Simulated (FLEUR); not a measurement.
# NbC (Niobocarbide) (Fm-3m) in FLEUR: band structure with r2SCAN

Aim: the band structure of NbC (Niobocarbide) with r2SCAN.

Program: FLEUR MaX-R8.1 (later development tree). These are calculated values, not measurements. Logs are shortened: lines on timing, memory, paths and dates and some standing lists are left out, and cuts for length are marked.

### 1 The crystal as given

The structure is cubic, space group Fm-3m (No. 225). The conventional cell has a = 4.469 Å, b = 4.469 Å, c = 4.469 Å, α = 90.00°, β = 90.00°, γ = 90.00°. Nb (site symmetry m-3m) has 6 C at 2.23 Å as nearest neighbours. C (site symmetry m-3m) has 6 Nb at 2.23 Å as nearest neighbours.

### 2 Band structure, r2SCAN

inp.xml reads:

```xml
<?xml version="1.0" encoding="UTF-8" standalone="no"?>
<fleurInput fleurInputVersion="0.39">
   <comment>
      NbC                                                                                                 
   </comment>
   <calculationSetup>
      <cutoffs Kmax="4.68" Gmax="14.5" GmaxXC="14.5" numbands="0"/>
      <scfLoop itmax="60" minDistance="0.00001" maxIterBroyd="15" imix="Anderson" alpha="0.05" precondParam="0.0" spinf="2.0" sdNocoIR="T"/>
      <coreElectrons ctail="F" frcor="F" kcrel="0" coretail_lmax="0"/>
      <xcFunctional name="LibXC" relativisticCorrections="F">
         <LibXCName exchange="mgga_x_r2scan" correlation="mgga_c_r2scan"/>
         <AuxGGA exchange="117" correlation="130"/>
      </xcFunctional>
      <magnetism jspins="1"/>
      <soc l_soc="F" theta="0.0" phi="0.0" spav="F"/>
      <expertModes spex="0" secvar="F"/>
      <geometryOptimization l_f="F" forcealpha="1.0" forcemix="BFGS" epsdisp="0.00001" epsforce="0.00001"/>
      <ldaU l_linMix="F" mixParam="0.05" spinf="1.0"/>
   </calculationSetup>
   <cell>
      <bzIntegration valenceElectrons="17.0" mode="hist" fermiSmearingEnergy="0.00183747">
         <kPointListSelection listName="default-1"/>
         <!-- k-points included here -->
         <xi:include xmlns:xi="http://www.w3.org/2001/XInclude" href="kpts.xml"> </xi:include>
[... 34 lines left out ...]
            <valenceConfig>(2s1/2) (2p1/2) (2p3/2)</valenceConfig>
            <stateOccupation state="(2p1/2)" spinUp="0.333333" spinDown="0.333333"/>
            <stateOccupation state="(2p3/2)" spinUp="0.666667" spinDown="0.666667"/>
         </electronConfig>
         <energyParameters s="2" p="2" d="3" f="4"/>
         <lo type="SCLO" l="0" n="2" eDeriv="2"/>
         <lo type="SCLO" l="1" n="2" eDeriv="2"/>
         <lo type="SCLO" l="2" n="3" eDeriv="2"/>
      </species>
   </atomSpecies>
   <atomGroups>
      <atomGroup species="Niobium (Nb)">
         <relPos label="                   1">.0000000000 .0000000000 .0000000000</relPos>
         <force calculate="T" relaxXYZ="TTT"/>
      </atomGroup>
      <atomGroup species="Carbon (C)">
         <relPos label="                   2">1.000/2.000 1.000/2.000 1.000/2.000</relPos>
         <force calculate="T" relaxXYZ="TTT"/>
      </atomGroup>
   </atomGroups>
   <output dos="F" band="F" slice="F">
      <checks vchk="F" cdinf="F"/>
      <bandDOS minEnergy="-.5*Htr" maxEnergy="0.5*Htr" sigma="0.015" storeEVData="T"/>
      <vacuumDOS vacdos="F" integ="F" star="F" nstars="0" locx1="0.0" locy1="0.0" locx2="0.0" locy2="0.0" nstm="0" tworkf="0.0"/>
      <unfoldingBand unfoldBand="F" supercellX="1" supercellY="1" supercellZ="1"/>
      <plotting iplot="0" polar="F">
         <plot TwoD="T" vec1="  1.0  0.0  0.0" vec2="  0.0  1.0  0.0" vec3="  0.0  0.0  1.0" zero="  0.0  0.0  0.0" file="plot"/>
      </plotting>
      <chargeDensitySlicing numkpt="0" minEigenval="0.0" maxEigenval="0.0" nnne="0" pallst="F"/>
      <specialOutput eonly="F"/>
      <moessbauerParams electricFieldGradient="T" isomerShift="T" coreHyperfine="T" valenceHyperfine="T"/>
      <magneticCircularDichroism mcd="F" energyLo="-10.0" energyUp="0.0"/>
   </output>
  <!-- We include the file relax.xml here to enable relaxations (see documentation) -->
  <xi:include xmlns:xi="http://www.w3.org/2001/XInclude" href="relax.xml"> <xi:fallback/> </xi:include>
</fleurInput>
```

crystal.txt reads:

```
NbC
&input cartesian=F /
0.0000000000  2.2345500000  2.2345500000
2.2345500000  0.0000000000  2.2345500000
2.2345500000  2.2345500000  0.0000000000
1.8897261246
1.0 1.0 1.0

2
41 0.0000000000  0.0000000000  0.0000000000
6 0.5000000000  0.5000000000  0.5000000000

&kpt div1=10 div2=10 div3=10 gamma=T /
```

inp.xml (bands) reads:

```
<?xml version="1.0" encoding="UTF-8" standalone="no"?>
<fleurInput fleurInputVersion="0.39">
   <comment>
      NbC                                                                                                 
   </comment>
   <calculationSetup>
      <cutoffs Kmax="4.68" Gmax="14.5" GmaxXC="14.5" numbands="0"/>
      <scfLoop itmax="60" minDistance="0.00001" maxIterBroyd="15" imix="Anderson" alpha="0.05" precondParam="0.0" spinf="2.0" sdNocoIR="T"/>
      <coreElectrons ctail="F" frcor="F" kcrel="0" coretail_lmax="0"/>
      <xcFunctional name="LibXC" relativisticCorrections="F">
         <LibXCName exchange="mgga_x_r2scan" correlation="mgga_c_r2scan"/>
         <AuxGGA exchange="117" correlation="130"/>
      </xcFunctional>
      <magnetism jspins="1"/>
      <soc l_soc="F" theta="0.0" phi="0.0" spav="F"/>
      <expertModes spex="0" secvar="F"/>
      <geometryOptimization l_f="F" forcealpha="1.0" forcemix="BFGS" epsdisp="0.00001" epsforce="0.00001"/>
      <ldaU l_linMix="F" mixParam="0.05" spinf="1.0"/>
   </calculationSetup>
   <cell>
      <bzIntegration valenceElectrons="17.0" mode="hist" fermiSmearingEnergy="0.00183747">
         <kPointListSelection listName="path-1"/>
         <!-- k-points included here -->
[... 35 lines left out ...]
            <valenceConfig>(2s1/2) (2p1/2) (2p3/2)</valenceConfig>
            <stateOccupation state="(2p1/2)" spinUp="0.333333" spinDown="0.333333"/>
            <stateOccupation state="(2p3/2)" spinUp="0.666667" spinDown="0.666667"/>
         </electronConfig>
         <energyParameters s="2" p="2" d="3" f="4"/>
         <lo type="SCLO" l="0" n="2" eDeriv="2"/>
         <lo type="SCLO" l="1" n="2" eDeriv="2"/>
         <lo type="SCLO" l="2" n="3" eDeriv="2"/>
      </species>
   </atomSpecies>
   <atomGroups>
      <atomGroup species="Niobium (Nb)">
         <relPos label="                   1">.0000000000 .0000000000 .0000000000</relPos>
         <force calculate="T" relaxXYZ="TTT"/>
      </atomGroup>
      <atomGroup species="Carbon (C)">
         <relPos label="                   2">1.000/2.000 1.000/2.000 1.000/2.000</relPos>
         <force calculate="T" relaxXYZ="TTT"/>
      </atomGroup>
   </atomGroups>
   <output dos="F" band="T" slice="F">
      <checks vchk="F" cdinf="F"/>
      <bandDOS minEnergy="-.5*Htr" maxEnergy="0.5*Htr" sigma="0.015" storeEVData="T"/>
      <vacuumDOS vacdos="F" integ="F" star="F" nstars="0" locx1="0.0" locy1="0.0" locx2="0.0" locy2="0.0" nstm="0" tworkf="0.0"/>
      <unfoldingBand unfoldBand="F" supercellX="1" supercellY="1" supercellZ="1"/>
      <plotting iplot="0" polar="F">
         <plot TwoD="T" vec1="  1.0  0.0  0.0" vec2="  0.0  1.0  0.0" vec3="  0.0  0.0  1.0" zero="  0.0  0.0  0.0" file="plot"/>
      </plotting>
      <chargeDensitySlicing numkpt="0" minEigenval="0.0" maxEigenval="0.0" nnne="0" pallst="F"/>
      <specialOutput eonly="F"/>
      <moessbauerParams electricFieldGradient="T" isomerShift="T" coreHyperfine="T" valenceHyperfine="T"/>
      <magneticCircularDichroism mcd="F" energyLo="-10.0" energyUp="0.0"/>
   </output>
  <!-- We include the file relax.xml here to enable relaxations (see documentation) -->
  <xi:include xmlns:xi="http://www.w3.org/2001/XInclude" href="relax.xml"> <xi:fallback/> </xi:include>
</fleurInput>
```

Potentials or basis: all-electron, FLAPW.

On the command line:

```bash
inpgen -f crystal.txt -profile fastHighL
# inp.xml edited to the form shown
fleur_MPI
fleur_MPI   # second run, on inp.xml (bands)
```

Log:

```text
Welcome to FLEUR        (www.flapw.de)
      MaX-Release 8.1          (www.max-centre.eu)
 func_ids         498         497         498         497
 MetaGGA potential functional detected - V_tau will be computed
 Auxiliary Potential for radial basis: exchange=         117  correlation=         130
The functional 'Re-regularized SCAN exchange by Furness et al' is an exchange functional, it belongs to the 'MGGA' family and is defined in the reference(s):
[1] J. W. Furness, A. D. Kaplan, J. Ning, J. P. Perdew, and J. Sun.,  J. Phys. Chem. Lett. 11, 8208-8215 (2020)
[2] J. W. Furness, A. D. Kaplan, J. Ning, J. P. Perdew, and J. Sun.,  J. Phys. Chem. Lett. 11, 9248-9248 (2020)
The functional 'Re-regularized SCAN correlation by Furness et al' is a correlation functional, it belongs to the 'MGGA' family and is defined in the reference(s):
[1] J. W. Furness, A. D. Kaplan, J. Ning, J. P. Perdew, and J. Sun.,  J. Phys. Chem. Lett. 11, 8208-8215 (2020)
[2] J. W. Furness, A. D. Kaplan, J. Ning, J. P. Perdew, and J. Sun.,  J. Phys. Chem. Lett. 11, 9248-9248 (2020)
 Using same functional for VXC and EXC

 ========== k-point set info ==========
 Selected k-point list: default-1
 k-point list type: mesh
 10 x 10 x 10
 Number of k points: 47

 ------------Calculation Setup---------------------------
 Number of MPI-tasks      :            1
 Number of PE/node        :            1
 Number of OMP-threads    :            1
 Most efficient MPI parallelization for:
           1          47
 Additional eigenvalue parallelization possible
 Number of basis functions:          344
 Approximate size of matrices (H+S) per k-point:         0.002 GB
 --------------------------------------------------------
The functional 'Hammer, Hansen, and Norskov' is an exchange functional, it belongs to the 'GGA' family and is defined in the reference(s):
[1] B. Hammer, L. B. Hansen, and J. K. Nørskov.,  Phys. Rev. B 59, 7413 (1999)
The functional 'Perdew, Burke & Ernzerhof' is a correlation functional, it belongs to the 'GGA' family and is defined in the reference(s):
[1] J. P. Perdew, K. Burke, and M. Ernzerhof.,  Phys. Rev. Lett. 77, 3865 (1996)
[2] J. P. Perdew, K. Burke, and M. Ernzerhof.,  Phys. Rev. Lett. 78, 1396 (1997)
 Using same functional for VXC and EXC
 Using auxiliary GGA potential for the first iteration of MetaGGA calculation.
Nuclear radius smaller than smallest radial mesh point for atom type 2 -- skipping its core isomer shift
Nuclear radius smaller than smallest radial mesh point for atom type 2 -- skipping its isomer shift
 Reset of history
 Reset of history
 Iteration:     1   Distance:      40.17878623 me/bohr^3
The functional 'Hammer, Hansen, and Norskov' is an exchange functional, it belongs to the 'GGA' family and is defined in the reference(s):
[1] B. Hammer, L. B. Hansen, and J. K. Nørskov.,  Phys. Rev. B 59, 7413 (1999)
The functional 'Perdew, Burke & Ernzerhof' is a correlation functional, it belongs to the 'GGA' family and is defined in the reference(s):
[1] J. P. Perdew, K. Burke, and M. Ernzerhof.,  Phys. Rev. Lett. 77, 3865 (1996)
[2] J. P. Perdew, K. Burke, and M. Ernzerhof.,  Phys. Rev. Lett. 78, 1396 (1997)
 Using same functional for VXC and EXC
Nuclear radius smaller than smallest radial mesh point for atom type 2 -- skipping its core isomer shift
Nuclear radius smaller than smallest radial mesh point for atom type 2 -- skipping its isomer shift
 Iteration:     2   Distance:      35.03006387 me/bohr^3
The functional 'Hammer, Hansen, and Norskov' is an exchange functional, it belongs to the 'GGA' family and is defined in the reference(s):
[1] B. Hammer, L. B. Hansen, and J. K. Nørskov.,  Phys. Rev. B 59, 7413 (1999)
The functional 'Perdew, Burke & Ernzerhof' is a correlation functional, it belongs to the 'GGA' family and is defined in the reference(s):
[1] J. P. Perdew, K. Burke, and M. Ernzerhof.,  Phys. Rev. Lett. 77, 3865 (1996)
[2] J. P. Perdew, K. Burke, and M. Ernzerhof.,  Phys. Rev. Lett. 78, 1396 (1997)
 Using same functional for VXC and EXC
Nuclear radius smaller than smallest radial mesh point for atom type 2 -- skipping its core isomer shift
Nuclear radius smaller than smallest radial mesh point for atom type 2 -- skipping its isomer shift
 Iteration:     3   Distance:      31.33765601 me/bohr^3
The functional 'Hammer, Hansen, and Norskov' is an exchange functional, it belongs to the 'GGA' family and is defined in the reference(s):
[1] B. Hammer, L. B. Hansen, and J. K. Nørskov.,  Phys. Rev. B 59, 7413 (1999)
The functional 'Perdew, Burke & Ernzerhof' is a correlation functional, it belongs to the 'GGA' family and is defined in the reference(s):
[1] J. P. Perdew, K. Burke, and M. Ernzerhof.,  Phys. Rev. Lett. 77, 3865 (1996)
[2] J. P. Perdew, K. Burke, and M. Ernzerhof.,  Phys. Rev. Lett. 78, 1396 (1997)
 Using same functional for VXC and EXC
Nuclear radius smaller than smallest radial mesh point for atom type 2 -- skipping its core isomer shift
Nuclear radius smaller than smallest radial mesh point for atom type 2 -- skipping its isomer shift
 Iteration:     4   Distance:      16.60556137 me/bohr^3
The functional 'Hammer, Hansen, and Norskov' is an exchange functional, it belongs to the 'GGA' family and is defined in the reference(s):
[1] B. Hammer, L. B. Hansen, and J. K. Nørskov.,  Phys. Rev. B 59, 7413 (1999)
The functional 'Perdew, Burke & Ernzerhof' is a correlation functional, it belongs to the 'GGA' family and is defined in the reference(s):
[1] J. P. Perdew, K. Burke, and M. Ernzerhof.,  Phys. Rev. Lett. 77, 3865 (1996)
[2] J. P. Perdew, K. Burke, and M. Ernzerhof.,  Phys. Rev. Lett. 78, 1396 (1997)
 Using same functional for VXC and EXC
Nuclear radius smaller than smallest radial mesh point for atom type 2 -- skipping its core isomer shift
Nuclear radius smaller than smallest radial mesh point for atom type 2 -- skipping its isomer shift
 Iteration:     5   Distance:      13.82732032 me/bohr^3
The functional 'Hammer, Hansen, and Norskov' is an exchange functional, it belongs to the 'GGA' family and is defined in the reference(s):
[1] B. Hammer, L. B. Hansen, and J. K. Nørskov.,  Phys. Rev. B 59, 7413 (1999)
The functional 'Perdew, Burke & Ernzerhof' is a correlation functional, it belongs to the 'GGA' family and is defined in the reference(s):
[1] J. P. Perdew, K. Burke, and M. Ernzerhof.,  Phys. Rev. Lett. 77, 3865 (1996)
[2] J. P. Perdew, K. Burke, and M. Ernzerhof.,  Phys. Rev. Lett. 78, 1396 (1997)
[... 90 lines left out ...]
 Using same functional for VXC and EXC
Nuclear radius smaller than smallest radial mesh point for atom type 2 -- skipping its core isomer shift
Nuclear radius smaller than smallest radial mesh point for atom type 2 -- skipping its isomer shift
 Iteration:    16   Distance:       0.00007691 me/bohr^3
The functional 'Hammer, Hansen, and Norskov' is an exchange functional, it belongs to the 'GGA' family and is defined in the reference(s):
[1] B. Hammer, L. B. Hansen, and J. K. Nørskov.,  Phys. Rev. B 59, 7413 (1999)
The functional 'Perdew, Burke & Ernzerhof' is a correlation functional, it belongs to the 'GGA' family and is defined in the reference(s):
[1] J. P. Perdew, K. Burke, and M. Ernzerhof.,  Phys. Rev. Lett. 77, 3865 (1996)
[2] J. P. Perdew, K. Burke, and M. Ernzerhof.,  Phys. Rev. Lett. 78, 1396 (1997)
 Using same functional for VXC and EXC
Nuclear radius smaller than smallest radial mesh point for atom type 2 -- skipping its core isomer shift
Nuclear radius smaller than smallest radial mesh point for atom type 2 -- skipping its isomer shift
 Iteration:    17   Distance:       0.00006443 me/bohr^3
The functional 'Hammer, Hansen, and Norskov' is an exchange functional, it belongs to the 'GGA' family and is defined in the reference(s):
[1] B. Hammer, L. B. Hansen, and J. K. Nørskov.,  Phys. Rev. B 59, 7413 (1999)
The functional 'Perdew, Burke & Ernzerhof' is a correlation functional, it belongs to the 'GGA' family and is defined in the reference(s):
[1] J. P. Perdew, K. Burke, and M. Ernzerhof.,  Phys. Rev. Lett. 77, 3865 (1996)
[2] J. P. Perdew, K. Burke, and M. Ernzerhof.,  Phys. Rev. Lett. 78, 1396 (1997)
 Using same functional for VXC and EXC
Nuclear radius smaller than smallest radial mesh point for atom type 2 -- skipping its core isomer shift
Nuclear radius smaller than smallest radial mesh point for atom type 2 -- skipping its isomer shift
 Iteration:    18   Distance:       0.00001652 me/bohr^3
The functional 'Hammer, Hansen, and Norskov' is an exchange functional, it belongs to the 'GGA' family and is defined in the reference(s):
[1] B. Hammer, L. B. Hansen, and J. K. Nørskov.,  Phys. Rev. B 59, 7413 (1999)
The functional 'Perdew, Burke & Ernzerhof' is a correlation functional, it belongs to the 'GGA' family and is defined in the reference(s):
[1] J. P. Perdew, K. Burke, and M. Ernzerhof.,  Phys. Rev. Lett. 77, 3865 (1996)
[2] J. P. Perdew, K. Burke, and M. Ernzerhof.,  Phys. Rev. Lett. 78, 1396 (1997)
 Using same functional for VXC and EXC
Nuclear radius smaller than smallest radial mesh point for atom type 2 -- skipping its core isomer shift
Nuclear radius smaller than smallest radial mesh point for atom type 2 -- skipping its isomer shift
 Iteration:    19   Distance:       0.00000316 me/bohr^3

 ********************************************************************
 Run finished successfully
 Stop message:
   all done
 ********************************************************************
```

Wall time 39 s (1 thread of Arm Neoverse V1, shared host); peak memory 0.07 GiB.

What came out:

```
Free energy                                           : -105004.2784 eV
Band gap along the path                               : none (metal or under the smearing width)
Valence electrons inside the program's atomic spheres : Nb 10.65; C 2.56 (radii Nb 2.37, C 1.54 bohr)
```

Levels at the corners of the path, in eV from the Fermi level:
```csv
point,band 5,band 6,band 7,band 8,band 9,band 10,band 11,band 12
Γ,-14.24,-1.25,-1.25,-1.25,-0.27,-0.27,-0.27,0.41
X,-12.93,-4.17,-4.03,-1.41,-1.41,2.09,3.44,3.44
W,-12.10,-4.87,-4.53,-4.53,1.69,1.69,3.45,5.51
K,-12.18,-5.32,-4.39,-3.70,-0.23,2.68,3.65,5.85
Γ,-14.24,-1.25,-1.25,-1.25,-0.27,-0.27,-0.27,0.41
L,-10.53,-7.82,-5.38,-5.38,2.32,2.32,3.85,6.24
U,-12.18,-5.32,-4.39,-3.70,-0.23,2.68,3.65,5.85
W,-12.10,-4.87,-4.53,-4.53,1.69,1.69,3.45,5.51
L,-10.53,-7.82,-5.38,-5.38,2.32,2.32,3.85,6.24
K,-12.18,-5.32,-4.39,-3.70,-0.23,2.68,3.65,5.85
U,-12.18,-5.32,-4.39,-3.70,-0.23,2.68,3.65,5.85
X,-12.93,-4.17,-4.03,-1.41,-1.41,2.09,3.44,3.44
```

Core levels (eV from the Fermi level):
```tsv
atom	levels
1 Nb	1s1/2 -18798.7, 2s1/2 -2627.1, 2p1/2 -2410.2, 2p3/2 -2314.5, 3s1/2 -436.5, 3p1/2 -354.9, 3p3/2 -339.4, 3d3/2 -195.5, 3d5/2 -192.6
2 C	1s1/2 -265.9
```

Caveat: the meta-GGA is that of a development version, with a GGA for the radial functions and cores and without core tails.
